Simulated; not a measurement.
This was printed by a script on the program, Python API, for a single point of CsAsF₆, space group R-3. What did the script look like? Use: LDA, PAW, cutoff 571 eV, 3×3×3 k-points, fixed occupations.

The script reads `csasf6.cif`:
```cif
data_CsAsF6
_cell_length_a 5.167077
_cell_length_b 5.167077
_cell_length_c 5.167077
_cell_angle_alpha 96.53077
_cell_angle_beta 96.53077
_cell_angle_gamma 96.53077
_symmetry_space_group_name_H-M 'P 1'
_symmetry_Int_Tables_number 1
loop_
_symmetry_equiv_pos_as_xyz
'x, y, z'
loop_
_atom_site_label
_atom_site_type_symbol
_atom_site_fract_x
_atom_site_fract_y
_atom_site_fract_z
Cs1 Cs    0.500000    0.500000    0.500000
As2 As    0.000000    0.000000    0.000000
F3 F    0.189597    0.275478    0.922345
F4 F    0.275478    0.922345    0.189597
F5 F    0.077655    0.810403    0.724522
F6 F    0.724522    0.077655    0.810403
F7 F    0.810403    0.724522    0.077655
F8 F    0.922345    0.189597    0.275478
```

Output of `python csasf6.py`:
```text
plan: 41 bands, 6 k-points, plane waves [4174, 4202] grid [45, 45, 45]
F = E - TS               -15044.04296 eV
E                        -15044.04296 eV
Harris-Foulkes           -15044.04296 eV
Fermi level                   0.07840 eV
 0 Cs 6 F at 3.10, 6 F at 3.24
 1 As 6 F at 1.75
 2 F  1 As at 1.75
 3 F  1 As at 1.75
 4 F  1 As at 1.75
 5 F  1 As at 1.75
 6 F  1 As at 1.75
 7 F  1 As at 1.75
# z_ang	v_loc[eV]	v_h[eV]	v_xc[eV]
[[  0.    -34.198  37.652  -9.659]
 [  0.344 -29.931  33.104  -9.604]
 [  0.689 -20.426  23.029  -9.583]
 [  1.033  -7.491  10.958  -9.547]
 [  1.378   6.888  -2.957  -9.3  ]
 [  1.722  22.031 -17.65   -8.783]
 [  2.067  33.873 -29.499  -8.305]
 [  2.411  39.855 -35.812  -8.109]
 [  2.756  39.855 -35.812  -8.109]
 [  3.1    33.873 -29.499  -8.305]
 [  3.445  22.031 -17.65   -8.783]
 [  3.789   6.888  -2.957  -9.3  ]
 [  4.134  -7.491  10.958  -9.547]
 [  4.478 -20.426  23.029  -9.583]
 [  4.823 -29.931  33.104  -9.604]]
grid (45, 45, 45) electrons 66.0
planar average along grid axis 0 (e/A^3):
[0.9705 0.8514 0.6542 0.5678 0.5708 0.5865 0.5405 0.4181 0.283  0.2152
 0.1902 0.1799 0.1834 0.2003 0.2403 0.3452 0.4871 0.5734 0.583  0.5624
 0.5956 0.7455 0.9374]
cutoffs (eV): 571.4391111657479 2285.7564446629917  FFT grid: [45, 45, 45]
cell volume 135.044 A^3, 6 symmetry operations
E - E_F (eV)   states/eV
    -8.0        0.000
    -7.0        0.000
    -6.0        0.000
    -5.0        0.000
    -4.0        0.000
    -3.0        4.248
    -2.0        9.875
    -1.0       17.600
     0.0       10.487
     1.0        0.000
     2.0        0.000
     3.0        0.000
```

The script that was run (others could print the same):

The script, `csasf6.py`:
```python
# -*- coding: utf-8 -*-
from collections import Counter
from pathlib import Path

import dft as az
from ase.io import read
import numpy as np
from pymatgen.core import Structure


def main():
    atoms = read("csasf6.cif")
    xtal = az.Crystal.from_ase(atoms)

    calc = (
        xtal.calculation()
        .functional("LDA")
        .basis(21 * az.Ha)
        .kpoints(3, 3, 3, center="gamma")
        .occupations(az.OccupationsMethod.FIXED)
        .potential_components()
        .density()
        .density_of_states(energy_step=0.1, nscf_kmesh_spacing=0.16)
        .band_table()
    )
    planned = calc.session().plan(threads=1)
    facts = planned.describe()
    print("plan:", facts["n_bands"], "bands,", len(facts["kpoints_frac"]), "k-points, plane waves", facts["n_pw_range"], "grid", facts["fft_dense"])
    outcome = planned.execute()
    data = outcome.report

    print("%-22s %14.5f eV" % ("F = E - TS", data["free_energy_ev"]))
    print("%-22s %14.5f eV" % ("E", data["internal_energy_ev"]))
    print("%-22s %14.5f eV" % ("Harris-Foulkes", data["harris_foulkes_ev"]))
    print("%-22s %14.5f eV" % ("Fermi level", data["fermi_energy_ev"]))

    final = Structure(outcome.lattice.cell_ang, [s.symbol for s in outcome.lattice.sites], [s.position_frac for s in outcome.lattice.sites])
    for index, site in enumerate(final):
        near = final.get_neighbors(site, 4.5)
        edge = 1.15 * min(n.nn_distance for n in near)
        shell = Counter((round(n.nn_distance, 2), n.specie.symbol) for n in near if n.nn_distance < edge)
        print(f"{index:2d} {site.specie.symbol:2s}", ", ".join(f"{count} {symbol} at {d:.2f}" for (d, symbol), count in sorted(shell.items())))

    folder = Path(outcome.write_results("parts"))
    text = (folder / "v_comp_z.tsv").read_text().splitlines()
    rows = np.array([line.split() for line in text if not line.startswith("#")], dtype=float)
    print(text[0])
    print(np.array2string(rows[:: max(len(rows) // 12, 1)], precision=3, suppress_small=True))

    rho = outcome.density()
    total = sum(ch.density_e_per_ang3 for ch in rho.channels[:2]) if len(rho.channels) < 3 else rho.channels[0].density_e_per_ang3
    print("grid", rho.dims, "electrons", round(float(total.mean() * rho.cell_volume_ang3), 4))
    profile = total.mean(axis=(1, 2))
    print("planar average along grid axis 0 (e/A^3):")
    print(np.array2string(profile[:: max(len(profile) // 16, 1)], precision=4))

    used = data["setup"]
    print("cutoffs (eV):", used["ecut_ev"], used["ecutrho_ev"], " FFT grid:", used["fft_dense"])
    print("cell volume {:.3f} A^3, {} symmetry operations".format(used["cell_volume_ang3"], used["n_sym_ops"]))

    dos = outcome.density_of_states()
    energy = np.asarray(dos.energies_ev) - dos.fermi_ev
    top = min(levels[-1] for levels in data["eigenvalues_ev"]) - dos.fermi_ev  # the computed bands end here
    total = np.asarray(dos.spin_summed_g_bin_mean_per_ev)
    print("E - E_F (eV)   states/eV")
    for e in np.arange(-8, min(4, top), 1.0):
        print(f"{e:8.1f} {np.interp(e, energy, total):12.3f}")


if __name__ == "__main__":
    main()
```

Reading the output:
- Absolute energies stand on the zero of these potentials, so only differences at equal settings mean something. A total without «per atom» is that of the cell as typed.
- Along an axis with an odd division the mesh misses the point at one half; a gap read on a finite mesh is an upper bound on this functional's gap.
- Semilocal gaps usually lie well under measured ones.
- The Fermi level of a run with fixed occupations marks the highest occupied state on its mesh, not mid-gap.
- An absolute Fermi energy rests on an arbitrary zero of the periodic potential and has no direct meaning.
- The crystal has a gap of about 5.57 eV on the mesh; bins of finite width blur the band edges.
- Grid values close to the nuclei reflect the PAW or pseudopotential construction, not the all-electron fields.
- The structure comes from a database of computed cells and needn't be a stable or known phase.
- The density of states is complete only as far up as bands were computed.
- Hardware and time: 14 s on 1 thread of Arm Neoverse V2, with other jobs on the host, peak memory 0.74 GiB.

(A comment or docstring line of the script was reworded after the run, the code is as it ran; lines on the test bed's own set-up are left out of the output.)
